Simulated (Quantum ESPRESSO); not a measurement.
# BiBrO (P4/nmm) in Quantum ESPRESSO: settings compared, part 2 of 2

Quantum ESPRESSO 7.5. Earlier steps stand in the parts before.

## Step 10: Band structure, PBEsol

The input, pw.in:

```
&CONTROL
  calculation = 'scf'
  prefix = 'pwscf'
  outdir = './tmp'
  pseudo_dir = './pseudo'
  tprnfor = .true.
  tstress = .true.
  disk_io = 'low'
/
&SYSTEM
  ibrav = 0
  celldm(1) = 8
  nat = 6
  ntyp = 3
  ecutwfc = 84
  nbnd = 38
  occupations = 'smearing'
  smearing = 'fd'
  degauss = 0.00367493
/
&ELECTRONS
  conv_thr = 1.2d-09
  electron_maxstep = 120
  mixing_beta = 0.5
/
ATOMIC_SPECIES
Bi   208.9804 Bi.upf
Br    79.9040 Br.upf
O     15.9990 O.upf
CELL_PARAMETERS alat
  0.9250209380043   0.0000000000000   0.0000000000000
  0.0000000000000   0.9250209380043   0.0000000000000
  0.0000000000000   0.0000000000000   1.9079147385753
ATOMIC_POSITIONS crystal
Bi     0.5000000000    0.0000000000    0.8460000000
Bi     0.0000000000    0.5000000000    0.1540000000
Br     0.5000000000    0.0000000000    0.3470000000
Br     0.0000000000    0.5000000000    0.6530000000
O      0.5000000000    0.5000000000    0.0000000000
O      0.0000000000    0.0000000000    0.0000000000
K_POINTS automatic
7 7 4 0 0 0
```

The input, bands.in:

```
&CONTROL
  calculation = 'bands'
  prefix = 'pwscf'
  outdir = './tmp'
  pseudo_dir = './pseudo'
  disk_io = 'low'
  verbosity = 'high'
/
&SYSTEM
  ibrav = 0
  celldm(1) = 8
  nat = 6
  ntyp = 3
  ecutwfc = 84
  nbnd = 38
  occupations = 'smearing'
  smearing = 'fd'
  degauss = 0.00367493
/
&ELECTRONS
  conv_thr = 1d-08
  electron_maxstep = 120
  mixing_beta = 0.5
  diago_full_acc = .true.
  startingwfc = 'random'
/
ATOMIC_SPECIES
Bi   208.9804 Bi.upf
Br    79.9040 Br.upf
O     15.9990 O.upf
CELL_PARAMETERS alat
  0.9250209380043   0.0000000000000   0.0000000000000
  0.0000000000000   0.9250209380043   0.0000000000000
  0.0000000000000   0.0000000000000   1.9079147385753
ATOMIC_POSITIONS crystal
Bi     0.5000000000    0.0000000000    0.8460000000
Bi     0.0000000000    0.5000000000    0.1540000000
Br     0.5000000000    0.0000000000    0.3470000000
Br     0.0000000000    0.5000000000    0.6530000000
O      0.5000000000    0.5000000000    0.0000000000
O      0.0000000000    0.0000000000    0.0000000000
K_POINTS crystal
60
 0.0000000000  0.0000000000  0.0000000000 1
 0.0000000000  0.0833333333  0.0000000000 1
 0.0000000000  0.1666666667  0.0000000000 1
 0.0000000000  0.2500000000  0.0000000000 1
 0.0000000000  0.3333333333  0.0000000000 1
 0.0000000000  0.4166666667  0.0000000000 1
 0.0000000000  0.5000000000  0.0000000000 1
 0.0833333333  0.5000000000  0.0000000000 1
 0.1666666667  0.5000000000  0.0000000000 1
 0.2500000000  0.5000000000  0.0000000000 1
 0.3333333333  0.5000000000  0.0000000000 1
 0.4166666667  0.5000000000  0.0000000000 1
 0.5000000000  0.5000000000  0.0000000000 1
 0.4500000000  0.4500000000  0.0000000000 1
 0.4000000000  0.4000000000  0.0000000000 1
 0.3500000000  0.3500000000  0.0000000000 1
 0.3000000000  0.3000000000  0.0000000000 1
 0.2500000000  0.2500000000  0.0000000000 1
 0.2000000000  0.2000000000  0.0000000000 1
 0.1500000000  0.1500000000  0.0000000000 1
 0.1000000000  0.1000000000  0.0000000000 1
 0.0500000000  0.0500000000  0.0000000000 1
 0.0000000000  0.0000000000  0.0000000000 1
 0.0000000000  0.0000000000  0.1666666667 1
 0.0000000000  0.0000000000  0.3333333333 1
 0.0000000000  0.0000000000  0.5000000000 1
 0.0000000000  0.0714285714  0.5000000000 1
 0.0000000000  0.1428571429  0.5000000000 1
 0.0000000000  0.2142857143  0.5000000000 1
 0.0000000000  0.2857142857  0.5000000000 1
 0.0000000000  0.3571428571  0.5000000000 1
 0.0000000000  0.4285714286  0.5000000000 1
 0.0000000000  0.5000000000  0.5000000000 1
 0.0714285714  0.5000000000  0.5000000000 1
 0.1428571429  0.5000000000  0.5000000000 1
 0.2142857143  0.5000000000  0.5000000000 1
 0.2857142857  0.5000000000  0.5000000000 1
 0.3571428571  0.5000000000  0.5000000000 1
 0.4285714286  0.5000000000  0.5000000000 1
 0.5000000000  0.5000000000  0.5000000000 1
 0.4545454545  0.4545454545  0.5000000000 1
 0.4090909091  0.4090909091  0.5000000000 1
 0.3636363636  0.3636363636  0.5000000000 1
 0.3181818182  0.3181818182  0.5000000000 1
 0.2727272727  0.2727272727  0.5000000000 1
 0.2272727273  0.2272727273  0.5000000000 1
 0.1818181818  0.1818181818  0.5000000000 1
 0.1363636364  0.1363636364  0.5000000000 1
 0.0909090909  0.0909090909  0.5000000000 1
 0.0454545455  0.0454545455  0.5000000000 1
 0.0000000000  0.0000000000  0.5000000000 1
 0.0000000000  0.5000000000  0.0000000000 1
 0.0000000000  0.5000000000  0.1666666667 1
 0.0000000000  0.5000000000  0.3333333333 1
 0.0000000000  0.5000000000  0.5000000000 1
 0.5000000000  0.5000000000  0.0000000000 1
 0.5000000000  0.5000000000  0.1250000000 1
 0.5000000000  0.5000000000  0.2500000000 1
 0.5000000000  0.5000000000  0.3750000000 1
 0.5000000000  0.5000000000  0.5000000000 1
```

Potentials or basis: PseudoDojo 0.4.1 SR PBEsol standard.

Launch:

```console
OMP_NUM_THREADS=1 mpirun -n 2 pw.x -nk 2 -in pw.in > pw.out
OMP_NUM_THREADS=1 mpirun -n 2 pw.x -nk 2 -in bands.in > bands.out
```

pw.out:

```text
This program is part of the open-source Quantum ESPRESSO suite
     for quantum simulation of materials; please cite
[... 13 lines left out ...]
     --------------------
     sticks:   dense  smooth     PW     G-vecs:    dense   smooth      PW
     Sum        1473    1473    421                87033    87033   13019

     Using Slab Decomposition

     bravais-lattice index     =            0
     lattice parameter (alat)  =       8.0000  a.u.
     unit-cell volume          =     835.8571 (a.u.)^3
     number of atoms/cell      =            6
     number of atomic types    =            3
     number of electrons       =        56.00
     number of Kohn-Sham states=           38
     kinetic-energy cutoff     =      84.0000  Ry
     charge density cutoff     =     336.0000  Ry
     scf convergence threshold =      1.2E-09
     mixing beta               =       0.5000
     number of iterations used =            8  plain     mixing
     Exchange-correlation= PBESOL
                           (   1   4  10   8   0   0   0)

     celldm(1)=   8.000000  celldm(2)=   0.000000  celldm(3)=   0.000000
     celldm(4)=   0.000000  celldm(5)=   0.000000  celldm(6)=   0.000000

     crystal axes: (cart. coord. in units of alat)
               a(1) = (   0.925021   0.000000   0.000000 )
               a(2) = (   0.000000   0.925021   0.000000 )
               a(3) = (   0.000000   0.000000   1.907915 )

[... 100 lines left out ...]
     Davidson diagonalization with overlap
     ethr =  1.00E-02,  avg # of iterations =  7.7

     total energy              =    -456.23480901 Ry
     estimated scf accuracy    <       1.17997424 Ry
[... 64 lines left out ...]
     iteration # 11     ecut=    84.00 Ry     beta= 0.50
     Davidson diagonalization with overlap
     ethr =  4.71E-11,  avg # of iterations =  2.0

     End of self-consistent calculation

          k = 0.0000 0.0000 0.0000 ( 10817 PWs)   bands (ev):

   -14.5234 -14.3324 -14.3324 -14.3241 -14.3090 -14.2894 -14.2583 -14.2583
   -14.2572 -14.2275 -11.0329  -8.4461  -6.1111  -5.8953  -2.0425   0.2886
     2.7792   2.7792   5.6070   5.7560   5.7560   5.8319   6.4401   6.5099
     6.5099   6.7831   6.7831   6.8566   9.8573  10.7929  12.4732  12.4732
    14.1451  14.1451  14.3609  15.5754  15.8240  16.5856
[... 227 lines left out ...]
   -14.5213 -14.5131 -14.2996 -14.2962 -14.2611 -14.2584 -14.2562 -14.2543
   -14.2431 -14.2388  -9.3785  -9.2274  -5.4764  -5.4471  -2.5832  -2.4263
     2.7469   2.9747   4.1231   4.7075   5.1809   5.4921   5.5512   5.6809
     6.4321   6.5376   6.5859   6.5909  11.1555  11.6948  12.7191  13.1185
    13.2189  13.3896  17.1877  17.5698  18.2609  18.3567

     the Fermi energy is     8.6662 ev

!    total energy              =    -456.70086801 Ry
     estimated scf accuracy    <          6.6E-10 Ry
     smearing contrib. (-TS)   =      -0.00000000 Ry
     internal energy E=F+TS    =    -456.70086801 Ry

     The total energy is F=E-TS. E is the sum of the following terms:
     one-electron contribution =    -217.29227575 Ry
     hartree contribution      =     142.11931915 Ry
     xc contribution           =    -123.07507340 Ry
     ewald contribution        =    -258.45283801 Ry

     convergence has been achieved in  11 iterations

     Forces acting on atoms (cartesian axes, Ry/au):

     atom    1 type  1   force =     0.00000000    0.00000000   -0.00963114
     atom    2 type  1   force =     0.00000000    0.00000000    0.00963114
     atom    3 type  2   force =     0.00000000    0.00000000   -0.00506258
     atom    4 type  2   force =     0.00000000    0.00000000    0.00506258
     atom    5 type  3   force =     0.00000000    0.00000000    0.00000000
     atom    6 type  3   force =     0.00000000    0.00000000    0.00000000

     Total force =     0.015388     Total SCF correction =     0.000036

     Computing stress (Cartesian axis) and pressure

          total   stress  (Ry/bohr**3)                   (kbar)     P=        3.65
   0.00001964   0.00000000   0.00000000            2.89        0.00        0.00
   0.00000000   0.00001964   0.00000000            0.00        2.89        0.00
   0.00000000   0.00000000   0.00003508            0.00        0.00        5.16

=------------------------------------------------------------------------------=
   JOB DONE.
=------------------------------------------------------------------------------=
```

bands.out:

```text
This program is part of the open-source Quantum ESPRESSO suite
     for quantum simulation of materials; please cite
         "P. Giannozzi et al., J. Phys.:Condens. Matter 21 395502 (2009);
         "P. Giannozzi et al., J. Phys.:Condens. Matter 29 465901 (2017);
         "P. Giannozzi et al., J. Chem. Phys. 152 154105 (2020);
[... 941 lines left out ...]
     2.8912   2.8912   4.3766   4.3766   5.2139   5.2139   5.6416   5.6416
     6.4248   6.4248   6.5645   6.5645  11.5440  11.5440  12.8455  12.8455
    13.2358  13.2358  17.4363  17.4363  18.4426  18.4426

=------------------------------------------------------------------------------=
   JOB DONE.
=------------------------------------------------------------------------------=
```

Results:

- Free energy: -6213.7319 eV
- Pressure: 0.4 GPa
- Largest force: 0.248 eV/Å
- Band gap on the k mesh: 2.08 eV, indirect (least direct gap 2.27 eV)
- Band gap along the path: 2.08 eV, indirect (least direct gap 2.27 eV)

Forces in eV/Å, atoms in the order of the input:
```
Bi   0.000  0.000 -0.248
Bi   0.000  0.000  0.248
Br   0.000  0.000 -0.130
Br   0.000  0.000  0.130
O    0.000  0.000  0.000
O    0.000  0.000  0.000
```

Levels at the corners of the path, in eV from the valence-band top:
| point | band 24 | band 25 | band 26 | band 27 | band 28 | band 29 | band 30 | band 31 | band 32 | band 33 |
| --- | --- | --- | --- | --- | --- | --- | --- | --- | --- | --- |
| Γ | -1.08 | -1.08 | -0.81 | -0.81 | -0.73 | 2.27 | 3.20 | 4.88 | 4.88 | 6.56 |
| X | -1.09 | -0.57 | -0.57 | -0.15 | -0.15 | 4.26 | 4.26 | 4.81 | 4.81 | 5.34 |
| M | -1.15 | -1.03 | -1.03 | -0.81 | -0.81 | 3.26 | 3.26 | 5.03 | 5.03 | 6.27 |
| Γ | -1.08 | -1.08 | -0.81 | -0.81 | -0.73 | 2.27 | 3.20 | 4.88 | 4.88 | 6.56 |
| Z | -1.27 | -0.95 | -0.50 | -0.50 | -0.19 | 2.08 | 2.41 | 4.71 | 4.71 | 6.63 |
| R | -0.90 | -0.58 | -0.58 | -0.12 | -0.12 | 4.08 | 4.08 | 4.86 | 4.86 | 5.21 |
| A | -1.95 | -1.16 | -1.16 | -1.03 | -1.03 | 3.95 | 3.95 | 5.26 | 5.26 | 5.65 |
| Z | -1.27 | -0.95 | -0.50 | -0.50 | -0.19 | 2.08 | 2.41 | 4.71 | 4.71 | 6.63 |
| X | -1.09 | -0.57 | -0.57 | -0.15 | -0.15 | 4.26 | 4.26 | 4.81 | 4.81 | 5.34 |
| R | -0.90 | -0.58 | -0.58 | -0.12 | -0.12 | 4.08 | 4.08 | 4.86 | 4.86 | 5.21 |
| M | -1.15 | -1.03 | -1.03 | -0.81 | -0.81 | 3.26 | 3.26 | 5.03 | 5.03 | 6.27 |
| A | -1.95 | -1.16 | -1.16 | -1.03 | -1.03 | 3.95 | 3.95 | 5.26 | 5.26 | 5.65 |

Caveat: spin-orbit coupling is left out, which as a rule narrows the gap of such compounds by several tenths of an eV.
